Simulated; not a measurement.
# LaSe (Fm-3m): notebook

The runs below take LaSe through relaxation of cell and atoms, single point, with PBEsol+D4, BLYP+D4, PBE.

All numbers are computed with an electronic-structure code; they aren't measurements. Logs are shortened: lines on timing, memory, paths and dates and some standing lists are left out, and cuts for length are marked.

**1. Starting point**

The structure is cubic, space group Fm-3m (No. 225). Conventional cell: a = 6.060 Å, b = 6.060 Å, c = 6.060 Å, α = 90.00°, β = 90.00°, γ = 90.00°. Around La (site symmetry m-3m) lie 6 Se at 3.03 Å. Se (site symmetry m-3m) is surrounded by 6 La at 3.03 Å.

**2. Relaxation of cell and atoms, PBEsol+D4**

Contents of input.yaml:

```yaml
crystal:
  lattice:
    - [0.0, 3.03, 3.03]
    - [3.03, 0.0, 3.03]
    - [3.03, 3.03, 0.0]
  atoms:
    - { symbol: La, position: [0.0, 0.0, 0.0] }
    - { symbol: Se, position: [0.5, 0.5, 0.5] }
kpoints:
  mp_grid: { grid: [8, 8, 8] }
scf:
  occupations: { method: fermi_dirac, width: 0.05 }
hamiltonian:
  xc: pbesol
  dispersion: d4
  pseudopotentials: { kind: all_electron, lapw: { basis_error: 0.001 } }
output:
  forces: true
  stress: true
relax:
  f_tol: 0.02
  max_steps: 60
  cell: {}
```

Potentials or basis: all-electron LAPW, scalar-relativistic.

On the command line:

```console
$ dft run input.yaml --threads 2 --pin off --max-ram 6144MiB --backend cpu --events-out ev --progress --plain --runs-dir out
```

Standard output:

```text
Warning: RAYON_NUM_THREADS=2 ignored (pool sized by the plan → 2); use --threads N
The last accepted step is kept in <dir> (removed where the run ends without a failure and the disk answers)
LAPW: plane waves up to 6.984 Å⁻¹, error target 1.0e-3 eV per atom; small_component_spin mean_spin; Se in spheres of 1.444 Å, 24 of its electrons in bands, Dirac shells []; La in spheres of 1.495 Å, 29 of its electrons in bands, Dirac shells [] (how accurate: hamiltonian.pseudopotentials.lapw.basis_error, Limitations)
Engine: dft, aarch64-unknown-linux-gnu
Pseudopotentials: kind: all_electron
Pseudopotential: La, LAPW, valence charge 29, lapw/all_electron/scalar/gaussian/La, Koelling and Harmon's equation, gaussian nucleus
Pseudopotential: Se, LAPW, valence charge 24, lapw/all_electron/scalar/gaussian/Se, Koelling and Harmon's equation, gaussian nucleus
Functional definition: PBEsol
  exchange = pbesol_x
  correlation = pbesol_c
Crystal: 2 atoms, lattice volume = 55.636 Å³
Basis set: ecut = 185.81820567014233 eV, 331 PW (Γ), exchange–correlation at level 2
Bands: 32, of which v1, the nominal top of the filled ones, is band 27 counted from 1 (26 counted from 0)
Symmetry: 48 space group operations
Space group: Fm-3m (ITA 225), of the structure as read, at distance tolerance 3.8e-5 Å
k-points: 29 of 512
Non-local potential: La, projectors of the file, none
Non-local potential: Se, projectors of the file, none
Initial density: superposition of atomic densities (chi_scale 0.1, normalization cell, long waves kept (reshape's long-wave potential 0.00 eV rms))
Initial wavefunctions: plane waves of lowest kinetic energy (no species holds an atomic orbital)
Functional: x = pbesol(κ = 0.804, μ = 0.12345679012345678), c = pbesol(β = 0.046)
iter 1 solved again at ethr=4.07e-4 eV; its pass at ethr=1.00e-1 eV (dr2=2.16e-1 eV) is discarded
SCF iter   1: F=—  HF=-297104.778423 eV  |F-HF|=—  |Δ(HF+E_count)|=         —  Δρ=1.38e-2  dr2=2.16e-1  ethr=4.07e-4  ⟨swp⟩=2.3  Hψ=5929  notcnv=0
preconditioner: auto → none  [insulator: Δε(μ)=0.147 eV  Ē_g=11.617 eV  σ=0.050 eV  W_gap=0.51  n_scr=14 (ndim 8)  ℏωp=19.3 eV  f_vac=0.000  D(μ)=1.48/eV (n_scr^D=14)  ε∞_Penn≈3.8]
iter 2 solved again at ethr=2.35e-5 eV; its pass at ethr=4.07e-4 eV (dr2=1.25e-2 eV) is discarded
SCF iter   2: F=—  HF=-297104.714579 eV  |F-HF|=—  |Δ(HF+E_count)|=   6.38e-2  Δρ=3.84e-3  dr2=1.24e-2  ethr=2.35e-5  ⟨swp⟩=2.0  Hψ=4931  notcnv=0
SCF iter   3: F=—  HF=-297104.713145 eV  |F-HF|=—  |Δ(HF+E_count)|=   1.43e-3  Δρ=1.97e-3  dr2=4.49e-3  ethr=2.35e-5  ⟨swp⟩=2.5  Hψ=2907  notcnv=0
SCF iter   4: F=—  HF=-297104.712565 eV  |F-HF|=—  |Δ(HF+E_count)|=   5.80e-4  Δρ=4.31e-4  dr2=1.37e-4  ethr=8.47e-6  ⟨swp⟩=2.3  Hψ=2880  notcnv=0
SCF iter   5: F=—  HF=-297104.712423 eV  |F-HF|=—  |Δ(HF+E_count)|=   1.42e-4  Δρ=6.64e-5  dr2=1.80e-6  ethr=2.59e-7  ⟨swp⟩=3.0  Hψ=2946  notcnv=0
SCF iter   6: F=—  HF=-297104.712425 eV  |F-HF|=—  |Δ(HF+E_count)|=   1.92e-6  Δρ=2.50e-5  dr2=1.70e-7  ethr=3.39e-9  ⟨swp⟩=3.0  Hψ=2947  notcnv=0
SCF iter   7: F=-297104.712426 eV  HF=-297104.712426 eV  |F-HF|=5.88e-9  |Δ(HF+E_count)|=   3.69e-7  Δρ=3.51e-6  dr2=3.56e-9  ethr=3.21e-10  ⟨swp⟩=3.0  Hψ=2999  notcnv=0
SCF 1 converged in 7 iterations: F = -297104.712426 eV  dr2 = 3.56e-9
relax step   1: F+E_penalty+E_count = -297104.71242577 eV  Δ(F+E_penalty+E_count) = +0.000e0 eV  max|allowed force component| = 8.283e-30 eV/Å  Δτ_max = 0.0000 Å  P = -2.671 GPa  Ω = 55.636 Å³  (7 SCF iters, accepted)
Crystal: 2 atoms, lattice volume = 51.573 Å³
Basis set: ecut = 195.45450657506055 eV, 331 PW (Γ), exchange–correlation at level 2
Initial density: handed on by an earlier stage of this run
Initial wavefunctions: those handed on with the density
iter 1 solved again at ethr=3.34e-6 eV; its pass at ethr=1.00e-1 eV (dr2=1.77e-3 eV) is discarded
SCF iter   1: F=—  HF=-297104.707848 eV  |F-HF|=—  |Δ(HF+E_count)|=         —  Δρ=1.33e-3  dr2=2.07e-3  ethr=3.34e-6  ⟨swp⟩=3.9  Hψ=4976  notcnv=0
preconditioner: auto → Kerker (q_TF=auto, 2.741 Å⁻¹)  [metal: Δε(μ)=0.138 eV  Ē_g=11.847 eV  σ=0.050 eV  W_gap=0.46  n_scr=14 (ndim 8)  ℏωp=20.0 eV  f_vac=0.003  D(μ)=1.39/eV (n_scr^D=14)]
SCF iter   2: F=—  HF=-297104.707305 eV  |F-HF|=—  |Δ(HF+E_count)|=   5.43e-4  Δρ=7.79e-4  dr2=7.46e-4  ethr=3.34e-6  ⟨swp⟩=2.0  Hψ=2867  notcnv=0
SCF iter   3: F=—  HF=-297104.707222 eV  |F-HF|=—  |Δ(HF+E_count)|=   8.31e-5  Δρ=4.95e-4  dr2=3.14e-4  ethr=1.41e-6  ⟨swp⟩=2.0  Hψ=2867  notcnv=0
iter 4 solved again at ethr=1.76e-8 eV; its pass at ethr=5.93e-7 eV (dr2=9.33e-6 eV) is discarded
SCF iter   4: F=—  HF=-297104.707197 eV  |F-HF|=—  |Δ(HF+E_count)|=   2.46e-5  Δρ=1.16e-4  dr2=9.26e-6  ethr=1.76e-8  ⟨swp⟩=2.1  Hψ=4783  notcnv=0
SCF iter   5: F=—  HF=-297104.707174 eV  |F-HF|=—  |Δ(HF+E_count)|=   2.36e-5  Δρ=5.25e-5  dr2=1.48e-6  ethr=1.75e-8  ⟨swp⟩=2.2  Hψ=2874  notcnv=0
SCF iter   6: F=—  HF=-297104.707175 eV  |F-HF|=—  |Δ(HF+E_count)|=   1.11e-6  Δρ=2.23e-5  dr2=2.82e-7  ethr=2.80e-9  ⟨swp⟩=2.0  Hψ=2867  notcnv=0
SCF iter   7: F=—  HF=-297104.707175 eV  |F-HF|=—  |Δ(HF+E_count)|=   8.44e-9  Δρ=1.05e-5  dr2=1.03e-7  ethr=5.32e-10  ⟨swp⟩=2.4  Hψ=2879  notcnv=0
SCF iter   8: F=-297104.707175 eV  HF=-297104.707175 eV  |F-HF|=2.50e-9  |Δ(HF+E_count)|=   4.71e-8  Δρ=2.47e-6  dr2=5.68e-9  ethr=1.95e-10  ⟨swp⟩=2.7  Hψ=2892  notcnv=0
SCF 2 converged in 8 iterations: F = -297104.707175 eV  dr2 = 5.68e-9
relax step   2: F+E_penalty+E_count = -297104.70717467 eV  Δ(F+E_penalty+E_count) = +5.251e-3 eV  max|allowed force component| = 1.315e-30 eV/Å  Δτ_max = 0.0000 Å  P = +3.517 GPa  Ω = 51.573 Å³  (8 SCF iters, rejected (line search))
Crystal: 2 atoms, lattice volume = 53.806 Å³
Basis set: ecut = 190.00757088134569 eV, 331 PW (Γ), exchange–correlation at level 2
iter 1 solved again at ethr=9.57e-7 eV; its pass at ethr=1.00e-1 eV (dr2=5.07e-4 eV) is discarded
SCF iter   1: F=—  HF=-297104.729470 eV  |F-HF|=—  |Δ(HF+E_count)|=         —  Δρ=6.89e-4  dr2=5.96e-4  ethr=9.57e-7  ⟨swp⟩=4.0  Hψ=4986  notcnv=0
preconditioner: auto → Kerker (q_TF=auto, 2.721 Å⁻¹)  [metal: Δε(μ)=0.139 eV  Ē_g=11.774 eV  σ=0.050 eV  W_gap=0.47  n_scr=14 (ndim 8)  ℏωp=19.6 eV  f_vac=0.008  D(μ)=1.42/eV (n_scr^D=14)]
SCF iter   2: F=—  HF=-297104.729316 eV  |F-HF|=—  |Δ(HF+E_count)|=   1.54e-4  Δρ=4.01e-4  dr2=2.11e-4  ethr=9.57e-7  ⟨swp⟩=2.0  Hψ=2867  notcnv=0
SCF iter   3: F=—  HF=-297104.729297 eV  |F-HF|=—  |Δ(HF+E_count)|=   1.97e-5  Δρ=2.63e-4  dr2=9.48e-5  ethr=3.99e-7  ⟨swp⟩=2.0  Hψ=2867  notcnv=0
iter 4 solved again at ethr=4.92e-9 eV; its pass at ethr=1.79e-7 eV (dr2=2.61e-6 eV) is discarded
SCF iter   4: F=—  HF=-297104.729291 eV  |F-HF|=—  |Δ(HF+E_count)|=   6.16e-6  Δρ=6.06e-5  dr2=2.59e-6  ethr=4.92e-9  ⟨swp⟩=2.0  Hψ=4787  notcnv=0
SCF iter   5: F=—  HF=-297104.729283 eV  |F-HF|=—  |Δ(HF+E_count)|=   7.16e-6  Δρ=2.86e-5  dr2=4.73e-7  ethr=4.88e-9  ⟨swp⟩=2.4  Hψ=2881  notcnv=0
SCF iter   6: F=-297104.729283 eV  HF=-297104.729283 eV  |F-HF|=4.92e-8  |Δ(HF+E_count)|=   2.64e-8  Δρ=1.24e-5  dr2=9.12e-8  ethr=8.93e-10  ⟨swp⟩=2.1  Hψ=2869  notcnv=0
SCF 3 converged in 6 iterations: F = -297104.729283 eV  dr2 = 9.12e-8
relax step   3: F+E_penalty+E_count = -297104.72928337 eV  Δ(F+E_penalty+E_count) = -1.686e-2 eV  max|allowed force component| = 5.095e-31 eV/Å  Δτ_max = 0.0000 Å  P = -0.203 GPa  Ω = 53.806 Å³  (6 SCF iters, accepted)
Crystal: 2 atoms, lattice volume = 53.674 Å³
Basis set: ecut = 190.31962049797022 eV, 331 PW (Γ), exchange–correlation at level 2
iter 1 solved again at ethr=2.59e-9 eV; its pass at ethr=1.00e-1 eV (dr2=1.37e-6 eV) is discarded
SCF iter   1: F=—  HF=-297104.729370 eV  |F-HF|=—  |Δ(HF+E_count)|=         —  Δρ=4.50e-5  dr2=2.50e-6  ethr=2.59e-9  ⟨swp⟩=5.1  Hψ=5090  notcnv=0
preconditioner: auto → Kerker (q_TF=auto, 2.723 Å⁻¹)  [metal: Δε(μ)=0.138 eV  Ē_g=11.768 eV  σ=0.050 eV  W_gap=0.46  n_scr=14 (ndim 8)  ℏωp=19.6 eV  f_vac=0.008  D(μ)=1.42/eV (n_scr^D=14)]
SCF iter   2: F=—  HF=-297104.729370 eV  |F-HF|=—  |Δ(HF+E_count)|=   1.17e-7  Δρ=2.60e-5  dr2=8.73e-7  ethr=2.59e-9  ⟨swp⟩=2.0  Hψ=2867  notcnv=0
SCF iter   3: F=—  HF=-297104.729370 eV  |F-HF|=—  |Δ(HF+E_count)|=   7.32e-8  Δρ=1.66e-5  dr2=3.79e-7  ethr=1.65e-9  ⟨swp⟩=2.0  Hψ=2867  notcnv=0
iter 4 solved again at ethr=8.08e-12 eV; its pass at ethr=7.16e-10 eV (dr2=4.28e-9 eV) is discarded
SCF iter   4: F=—  HF=-297104.729370 eV  |F-HF|=—  |Δ(HF+E_count)|=   3.49e-8  Δρ=3.37e-6  dr2=4.26e-9  ethr=8.08e-12  ⟨swp⟩=2.3  Hψ=4802  notcnv=0
SCF iter   5: F=-297104.729370 eV  HF=-297104.729370 eV  |F-HF|=5.82e-11  |Δ(HF+E_count)|=   2.53e-8  Δρ=1.97e-6  dr2=1.78e-9  ethr=8.04e-12  ⟨swp⟩=2.9  Hψ=2904  notcnv=0
SCF 4 converged in 5 iterations: F = -297104.729370 eV  dr2 = 1.78e-9
relax step   4: F+E_penalty+E_count = -297104.72936959 eV  Δ(F+E_penalty+E_count) = -8.622e-5 eV  max|allowed force component| = 1.101e-30 eV/Å  Δτ_max = 0.0000 Å  P = -0.006 GPa  Ω = 53.674 Å³  (5 SCF iters, accepted)
iter 1 solved again at ethr=3.00e-10 eV; its pass at ethr=1.00e-1 eV (dr2=1.59e-7 eV) is discarded
SCF iter   1: F=—  HF=-297104.729368 eV  |F-HF|=—  |Δ(HF+E_count)|=         —  Δρ=1.24e-6  dr2=1.22e-9  ethr=3.00e-10  ⟨swp⟩=5.9  Hψ=5763  notcnv=0  reapply=1
SCF iter   2: F=-297104.729369 eV  HF=-297104.729369 eV  |F-HF|=2.91e-10  |Δ(HF+E_count)|=   5.13e-7  Δρ=7.42e-7  dr2=4.43e-10  ethr=6.13e-12 (applied; sched 2.30e-12)  ⟨swp⟩=3.0  Hψ=3125  notcnv=0
SCF 5 converged in 2 iterations: F = -297104.729369 eV  dr2 = 4.43e-10
relax step   5: F+E_penalty+E_count = -297104.72936883 eV  Δ(F+E_penalty+E_count) = +7.647e-7 eV  max|allowed force component| = 8.012e-31 eV/Å  Δτ_max = 0.0000 Å  P = -0.006 GPa  Ω = 53.674 Å³  stress off target by 5.58e-3 GPa  SCF on the basis re-selected at this cell (its energy is not comparable with the rows above)  (2 SCF iters)
basis re-selected at this cell: Δ(F+E_penalty+E_count) = +7.647e-7 eV, ΔP = +0.000 GPa vs the last step (what re-selecting the basis moved, after the strain that the cell walked since its last selection, with what the two solves' SCF thresholds leave and, on support functions, any second-order correction that the steps lacked; it is no measure of the basis error at this ecutwfc). This SCF's stress stands 5.58e-3 GPa from its target on what of the cell is left free (relax.cell.stress_tol is 5.00e-2 GPa) and its largest allowed force component is 8.01e-31 eV/Å (relax.f_tol is 2.00e-2 eV/Å): within both
SCF converged after 2 iterations
Free energy (F): -297104.729369 eV
Harris-Foulkes:  -297104.729369 eV  (|F-HF|=2.91e-10)
Internal energy: -297104.717734 eV  (E = F + TS)
E sigma→0 (E₀):  -297104.723551 eV
Entropy (-TS):   -0.011635 eV (-5.817 meV/atom)
Fermi energy:    14.843047 eV
--- Per-component energies (eV) ---
  E_band       = -3869.607759
  E_kinetic    = 314359.429145
  E_xc         = -7813.573666
  E_electrostatic = -603650.116349  (all electrons and nuclei)
  E_disp       = -0.456864  (pairwise vdW)
  E_smearing   = -0.011635  (= −TS)
  E_closure    = 0.000000  (closes the sum)
  E_atoms      = -297091.059567  (free atoms, spherical and without spin; not in F)
  Σ components = -297104.729369   (vs F -297104.729369, Δ=0.00e0)
  Basis errors (estimates in eV, not in F): energy 4.3e-4 per atom: plane waves 4.2e-4 (2.4e-4 summed), levels above the bands 6.1e-16, relativity 7.7e-9, radial functions 1.3e-5, core shells 1.9e-11; eigenvalues (radial functions only) 7.3e-7; not estimated: angular momenta, meshes, grids; target (lapw.basis_error) 1.0e-3; muffin-tin radii Se 1.427 Å, La 1.477 Å
--- Forces (eV/Å), atoms counted from 1 ---
  atom   1  La    -0.00000000    -0.00000000    -0.00000000
  atom   2  Se     0.00000000     0.00000000    -0.00000000
  max |Σ_I F_I| component: 7.64e-31 eV/Å
--- Stress (GPa, compression-positive) ---
       -0.005577       0.000000      -0.000000
        0.000000      -0.005577      -0.000000
       -0.000000      -0.000000      -0.005577
  P = ⅓ Tr σ = -0.0056 GPa (-0.056 kbar)
--- Relaxed structure (4 steps of the walk, 3 accepted, 1 SCFs on fresh bases) ---
  F+E_penalty+E_count = -297104.72936883 eV   max|allowed force component| = 8.012e-31 eV/Å   (the final SCF, on the basis selected at the relaxed cell)
  cell:  # Å, volume = 53.6741 Å³
    - [8.120748921394778e-34, 2.9939529975072, 2.9939529975071997]
    - [2.9939529975071997, 5.0635262137225625e-34, 2.9939529975071997]
    - [2.9939529975071997, 2.9939529975072, -3.057223219737354e-34]
  atoms:
    - { symbol: La, position: [7.903621056906295e-48, -7.903621056906295e-48, -7.753075893917604e-48] }
    - { symbol: Se, position: [0.5, 0.5, 0.5] }
```

It took 16 s on 2 threads of Arm Neoverse V1, shared host; peak memory 0.31 GiB.

Results:

```yaml
Free_energy: -297104.7294 eV
Relaxed_volume: 26.84 Å³/atom
Relaxed_cell: a = 4.234 Å, b = 4.234 Å, c = 4.234 Å, α = 60.00°, β = 60.00°, γ = 60.00°
Space_group_after_relaxing_to_0.05_Å: Fm-3m (No. 225)
Energy_gained_by_relaxing: 8.5 meV/atom
Ionic_steps: 4
Pressure_after_relaxing: 0.0 GPa
```

The path:
```
step  energy change (eV)  largest force (eV/Å)  volume (Å³)
   1              0.0000                0.0000        55.64
   2             -0.0169                0.0000        53.81
   3             -0.0169                0.0000        53.67
   4             -0.0169                0.0000        53.67
```

Final structure:
```yaml
crystal:
  lattice:
    - [0.00000, 2.99395, 2.99395]
    - [2.99395, 0.00000, 2.99395]
    - [2.99395, 2.99395, 0.00000]
  atoms:
    - { symbol: La, position: [0.00000, 0.00000, 0.00000] }
    - { symbol: Se, position: [0.50000, 0.50000, 0.50000] }
```

**3. Relaxation of cell and atoms, BLYP+D4**

input.yaml: that of step 2 with these lines changed.

```diff
@@ -13,3 +13,3 @@
 hamiltonian:
-  xc: pbesol
+  xc: blyp
   dispersion: d4
@@ -20,3 +20,3 @@
 relax:
-  f_tol: 0.02
+  f_tol: 0.01
   max_steps: 60
```

Potentials or basis: all-electron LAPW, scalar-relativistic.

On the command line:

```console
$ dft run input.yaml --threads 2 --pin off --max-ram 6144MiB --backend cpu --events-out ev --progress --plain --runs-dir out
```

It took 13 s on 2 threads of Arm Neoverse V1, shared host; peak memory 0.31 GiB.

Results (log left out):

```yaml
Free_energy: -297269.1525 eV
Relaxed_volume: 28.41 Å³/atom
Relaxed_cell: a = 4.315 Å, b = 4.315 Å, c = 4.315 Å, α = 60.00°, β = 60.00°, γ = 60.00°
Space_group_after_relaxing_to_0.05_Å: Fm-3m (No. 225)
Energy_gained_by_relaxing: 2.8 meV/atom
Ionic_steps: 5
Pressure_after_relaxing: 0.0 GPa
```

Step by step:
```tsv
step	energy change (eV)	largest force (eV/Å)	volume (Å³)
1	0.0000	0.0000	55.64
2	-0.0001	0.0000	58.05
3	-0.0056	0.0000	56.87
4	-0.0056	0.0000	56.83
5	-0.0056	0.0000	56.83
```

Final structure:
```xyz
2
Lattice="0.0000 3.0515 3.0515 3.0515 0.0000 3.0515 3.0515 3.0515 0.0000" Properties=species:S:1:pos:R:3 pbc="T T T"
La    0.0000    0.0000    0.0000
Se    3.0515    3.0515    3.0515
```

The run has no spin-orbit coupling, so splittings on La are missing. Zero-point motion and thermal expansion aren't in these numbers.

**4. Single point, PBE**

Contents of input.yaml:

```yaml
crystal:
  lattice:
    - [0.0, 3.03, 3.03]
    - [3.03, 0.0, 3.03]
    - [3.03, 3.03, 0.0]
  atoms:
    - { symbol: La, position: [0.0, 0.0, 0.0] }
    - { symbol: Se, position: [0.5, 0.5, 0.5] }
kpoints:
  mp_grid: { grid: [6, 6, 6] }
scf:
  occupations: { method: fermi_dirac, width: 0.04 }
hamiltonian:
  xc: pbe
  pseudopotentials: { kind: all_electron, lapw: { basis_error: 0.002 } }
output:
  forces: true
  stress: true
  eigenvalues: true
```

On the command line:

```console
$ dft run input.yaml --threads 2 --pin off --max-ram 6144MiB --backend cpu --events-out ev --progress --plain --runs-dir out
```

Wall time 2.9 s (2 threads of Arm Neoverse V1, shared host); peak memory 0.25 GiB.

Results (log left out):

* Free energy: -297237.8686 eV
* Pressure: 1.6 GPa
* Band gap on the k mesh: none (metal or under the smearing width)

Levels at points of the mesh, in eV from the Fermi level:
| k point | band 24 | band 25 | band 26 | band 27 | band 28 | band 29 |
| --- | --- | --- | --- | --- | --- | --- |
| (0.00, 0.00, 0.00) | -3.05 | -3.05 | -3.05 | 0.02 | 0.02 | 0.02 |
| (0.00, 0.00, -0.50) | -5.73 | -4.58 | -4.58 | 0.84 | 1.20 | 1.20 |
| (0.00, -0.50, -0.50) | -3.83 | -3.23 | -3.23 | -1.87 | 1.34 | 1.34 |

Caveat: the k mesh is thin for a metal, which can move the energy by tens of meV per atom. The run has no spin-orbit coupling, so splittings on La are missing.

**5. Overview**

```tsv
task	level	cell	k mesh	cutoff (eV)	smearing	basis error allowed	pressure (GPa)	relaxed volume (Å³/atom)
relaxation of cell and atoms	PBEsol+D4	relaxed	8 × 8 × 8	-	fermi-dirac 0.05 eV	0.001 eV/atom	0.0	26.84
relaxation of cell and atoms	BLYP+D4	relaxed	8 × 8 × 8	-	fermi-dirac 0.05 eV	0.001 eV/atom	0.0	28.41
single point	PBE	as given	6 × 6 × 6	158	fermi-dirac 0.04 eV	0.002 eV/atom	1.6	-
```

Alike in all rows: potentials or basis all-electron LAPW, scalar-relativistic; no spin polarisation.

Caveats: the k mesh is thin for a metal, which can move the energy by tens of meV per atom (some runs).

Compare energies only between runs with the same functional and basis.
